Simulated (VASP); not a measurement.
The system is HfTe2.

```
CELL_PARAMETERS angstrom
3.99240 0.00000 0.00000
-1.99620 3.45752 0.00000
0.00000 0.00000 7.03236
ATOMIC_POSITIONS crystal
Hf 0.00000 0.00000 0.00000
Te 0.33333 0.66667 0.24730
Te 0.66667 0.33333 0.75270
```

The cell is a database's computed one.

```yaml
Program: VASP 6.6.1
Task: relaxation of cell and atoms
Functional: LDA
Potentials_or_basis: VASP PAW LDA potentials, release 64 (Hf_pv, Te)
Cutoff: 600 eV
k_mesh: 12 × 12 × 5
Occupations: methfessel-paxton, width 0.1 eV
Spin: no spin polarisation
```

At the start: pressure -3.6 GPa; volume 32.36 Å³/atom.

**Question.** How do energy, volume and symmetry change on relaxing?

**Answer.** Over 21 steps the energy falls by 52.5 meV/atom and the volume is 27.62 Å³/atom (-14.6 %); space group P-3m1 (No. 164, to 0.05 Å).

Step by step:
```csv
step,energy change (eV),largest force (eV/Å),pressure (GPa),volume (Å³)
1,0.0000,0.2142,-3.63,97.07
2,-0.0091,1.1232,3.90,87.13
3,-0.0663,0.4354,-0.09,91.73
4,-0.0855,0.3519,-0.14,90.68
5,-0.1048,0.1195,-0.15,88.40
6,-0.1153,0.1397,-0.01,87.35
7,-0.1412,0.1942,0.56,84.23
8,-0.1143,0.1212,3.10,78.03
9,-0.1470,0.2603,1.28,82.55
10,-0.1479,0.2515,1.67,81.37
11,-0.1514,0.1752,1.37,81.35
12,-0.1544,0.0131,0.75,81.30
13,-0.1554,0.0053,0.61,81.54
14,-0.1571,0.0199,0.18,82.26
15,-0.1573,0.0312,0.02,82.57
16,-0.1573,0.0340,-0.04,82.65
17,-0.1573,0.0330,-0.04,82.62
18,-0.1574,0.0244,-0.01,82.65
19,-0.1575,0.0018,0.04,82.75
20,-0.1575,0.0110,0.05,82.79
21,-0.1575,0.0044,0.00,82.86
```

Final structure:
```
Hf Te
1.0
     3.83656    0.00000    0.00000
    -1.91828    3.32256    0.00000
     0.00000    0.00000    6.50025
Hf Te
1 2
Direct
  0.00000 0.00000 0.00000
  0.33333 0.66667 0.27294
  0.66667 0.33333 0.72706
```

Time and hardware: the LDA cell relaxation behind this (3 atoms in its input) took 14 min (wall time) on one MPI rank of Intel Xeon 6975P-C (Granite Rapids). Command: `mpirun -np 1 vasp_std > vasp.out`. The host was shared with other jobs.
